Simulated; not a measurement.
# In2Se3: how settings move the results

An exercise on one series of results from a longer session: the logs are not shown, and one member is left open.

Method: DFT PBEsol, scalar-relativistic, plane waves, PAW.

1 further run of the same task is left out (set aside as unsound or not needed). Runs told in other sessions of the task aren't counted.

**The structure to begin with**

It takes space group P-1 (No. 2, triclinic). Conventional cell: a = 3.975 Å, b = 3.976 Å, c = 9.864 Å, α = 89.81°, β = 89.90°, γ = 60.03°. In (site symmetry 1) has 6 Se at 2.65 to 2.96 Å in its first shell of neighbours. Se (site symmetry -1) has 6 In at 2.96 Å in its first shell of neighbours. Se (site symmetry 1) has 3 In at 2.65 Å in its first shell of neighbours.

Cell or atoms stand a little off a more symmetric structure (P-3m1 at a tolerance of 0.3 Å), so results at this geometry aren't those of that ideal crystal.

As a file:

```cif
data_structure
_symmetry_space_group_name_H-M 'P 1'
_symmetry_Int_Tables_number 1
_cell_length_a 3.9754
_cell_length_b 3.9757
_cell_length_c 9.8641
_cell_angle_alpha 89.810
_cell_angle_beta 89.905
_cell_angle_gamma 60.029
_cell_volume 135.05
loop_
_atom_site_label
_atom_site_type_symbol
_atom_site_fract_x
_atom_site_fract_y
_atom_site_fract_z
_atom_site_occupancy
In1 In 0.33315 0.33417 0.81037 1
In2 In 0.66685 0.66583 0.18963 1
Se1 Se 0.00000 0.00000 0.00000 1
Se2 Se 0.33344 0.33118 0.32365 1
Se3 Se 0.66656 0.66882 0.67635 1
```

Source of the structure: the Materials Project (structure only). It is taken as it stands there.

**The base input**

File input.yaml:

```yaml
crystal:
  lattice:
    - [3.9754087609, 0.0, 0.0]
    - [1.986098734, 3.4440312671, 0.0]
    - [0.0164400351, 0.028333768, 9.864078364]
  atoms:
    - { symbol: In, position: [0.33315194, 0.33416877, 0.8103707] }
    - { symbol: In, position: [0.66684806, 0.66583123, 0.1896293] }
    - { symbol: Se, position: [0.0, 0.0, 0.0] }
    - { symbol: Se, position: [0.3334388, 0.33118431, 0.32365472] }
    - { symbol: Se, position: [0.6665612, 0.66881569, 0.67634528] }
basis:
  ecutwfc: 420
kpoints:
  mp_grid: { grid: [10, 10, 4] }
hamiltonian:
  xc: pbesol
scf:
  occupations: { method: gaussian, width: 0.01 }
output:
  forces: true
  stress: true
  eigenvalues: true
  populations: true
  write_density: true
  write_potential: true
  elf: true
  volumetric_format: npy
```

Its results, from an earlier run: -5465.1588 eV/atom at zero smearing, pressure -1.01 GPa, largest force 0.119 eV/Å, gap on the mesh 0.19 eV, in 7 SCF cycles and 40 s.

The first run:

File input.yaml:

```yaml
crystal:
  lattice:
    - [3.9754087609, 0.0, 0.0]
    - [1.986098734, 3.4440312671, 0.0]
    - [0.0164400351, 0.028333768, 9.864078364]
  atoms:
    - { symbol: In, position: [0.33315194, 0.33416877, 0.8103707] }
    - { symbol: In, position: [0.66684806, 0.66583123, 0.1896293] }
    - { symbol: Se, position: [0.0, 0.0, 0.0] }
    - { symbol: Se, position: [0.3334388, 0.33118431, 0.32365472] }
    - { symbol: Se, position: [0.6665612, 0.66881569, 0.67634528] }
basis:
  ecutwfc: 420
kpoints:
  mp_grid: { grid: [1, 1, 1] }
hamiltonian:
  xc: pbesol
scf:
  occupations: { method: gaussian, width: 0.01 }
output:
  forces: true
  stress: true
  eigenvalues: true
```

The run is started by

```bash
$ dft run input.yaml --threads 1 --pin off --max-ram 2560MiB --backend cpu --events-out ev --progress --plain --runs-dir out
```

Steps of the session up to this table: K-point mesh set to 1×1×1; K-point mesh: 2×2×1; K-point mesh set to 4×4×1; K-point mesh set to 4×4×2; K-point mesh set to 6×6×2; K-point mesh set to 8×8×4; K-point mesh: 12×12×4; K-point mesh set to 14×14×6; K-point mesh: 16×16×6.

One of the session's tables, all rows but one given; the rest of the session is left out.

| mesh | ΔE (meV/atom) | pressure (GPa) | largest change of a force component (eV/Å) | gap on the mesh (eV) |
| --- | --- | --- | --- | --- |
| 1×1×1 | 3645 | 24.54 | 1.555 | 0.576 |
| 2×2×1 | 543 | 3.06 | 0.261 | 0.091 |
| 4×4×1 | 53.3 | -0.56 | 0.111 | 0.288 |
| 4×4×2 | ? | ? | ? | ? |
| 6×6×2 | 4.22 | -0.97 | 0.005 | 0.148 |
| 8×8×4 | 0.76 | -1.00 | 0.001 | 0.164 |
| 10×10×4 | 0.20 | -1.01 | 0.000 | 0.188 |
| 12×12×4 | 0.07 | -1.01 | 0.000 | 0.153 |
| 14×14×6 | 0.01 | -1.01 | 0.000 | 0.153 |
| 16×16×6 | 0.00 | -1.01 | 0.000 | 0.165 |

Estimate the missing values for 4×4×2.

The run gave: ΔE (meV/atom): 31.5; pressure (GPa): -0.68; largest change of a force component (eV/Å): 0.015; gap on the mesh (eV): 0.241. In the column «ΔE (meV/atom)» it lies between 6×6×2 (4.22) and 4×4×1 (53.3).

Cost: 10 of the runs behind this (PBEsol single point; inputs of 5 atoms) took 0.86 s to 2 min of wall time each (median 15 s), on one thread of Intel Xeon 6975P-C (Granite Rapids). The hosts were shared with other jobs. The program was a development build.
